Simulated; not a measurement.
A crystal relaxed with r2SCAN+rVV10 has space group P2_1/m (No. 11) and a = 5.152 Å, b = 3.638 Å, c = 9.009 Å, β = 97.4°.

```csv
atom,site,x,y,z
Zr,2e,0.2847,0.7500,0.6546
Xx,2e,0.8737,0.7500,0.1684
Xx,2e,0.2374,0.2500,0.4455
Xx,2e,0.5272,0.2500,0.8284
```

r2SCAN gives an indirect gap of 1.46 eV, from k = (0.214, 0, -0.044) to B; the least direct gap is 1.55 eV at B. The HSE06 gap is indirect, 1.99 eV (k = (0.214, 0, -0.044) to B), below the direct gap of 2.06 eV at B. Meshes: r2SCAN 6×8×4, HSE06 4×4×2. r2SCAN's ε∞ is 7.2, 8.3 and 5.4 along x, y and z.

**Question.** Which element is Xx?
A. O
B. Te
C. S
D. Se

**Answer.** C. Xx is S: ZrS3 (P2_1/m) from a database structure. Zr is surrounded by 8 S at 2.61–2.73 Å; S is surrounded by 1 S at 2.07 Å and 2 Zr at 2.62 Å; S is surrounded by 4 Zr at 2.61–2.73 Å; S is surrounded by 1 S at 2.07 Å and 2 Zr at 2.61 Å.

Spin-unpolarised throughout; all numbers are computed.

Spin-orbit coupling is left out.

Where an edge lies off the special points, it is a point of the mesh or the k point where a search put PBE's edge or least direct gap, reused for the other functionals, whose own edges may lie a little apart.

Coordinates of k points refer to the reciprocal vectors of the primitive cell of the runs.

The meshes of the hybrids are coarse, so their gaps aren't converged to the digits shown.

Run times: 7 timed runs behind this (inputs of 8 atoms) took 13 s to 4.2 min of wall time each (median 86 s), on 4 threads of Arm Neoverse V1. For example: PBE band structure, 13 s; r2SCAN single point, 20 s; r2SCAN+rVV10 relaxation, 86 s; HSE06 single point, 1.9 min. The times give a sense of scale, and aren't a controlled comparison. The hosts were shared, so the times are rough. The program was a development build.
